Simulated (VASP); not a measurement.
Crystal: HfOs.

```
Hf Os
1.0
     3.24347    0.00000    0.00000
     0.00000    3.24347    0.00000
     0.00000    0.00000    3.24347
Hf Os
1 1
Direct
  0.00000 0.00000 0.00000
  0.50000 0.50000 0.50000
```

The cell comes from a database or a generator and needn't be the stable form of this composition.

Base run:

| Quantity | Value |
| --- | --- |
| Program | VASP 6.6.1 |
| Functional | PBE |
| Potentials or basis | VASP PAW PBE potentials, release 64 (Hf_pv, Os) |
| Cutoff | 520 eV |
| k mesh | 10 × 10 × 10 |
| Occupations | fermi-dirac, width 0.08 eV |
| Spin | no spin polarisation |

Its results: band gap on the k mesh none (metal or under the smearing width); pressure 2.2 GPa.

Task: The run is repeated on the same cell with these changes: functional from PBE to PBEsol; further incar settings from ALGO = Normal; EDIFF = 1e-06; NBANDS = 16 to ALGO = Normal; EDIFF = 1e-07; NBANDS = 16. What comes out?

Result: Band gap on the k mesh none (metal or under the smearing width); pressure -5.4 GPa.

Caveats: the PAW data sets were made with another functional, which shifts forces and pressure a little (some runs).

Wall times with 2 atoms in the input: PBE single point, 7.4 s; PBEsol single point, 8.5 s. They ran on one MPI rank of Intel Xeon 6975P-C (Granite Rapids). Launch command: `mpirun -np 1 vasp_std > vasp.out`. The times give a sense of scale, and aren't a controlled comparison. The hosts were shared with other jobs.
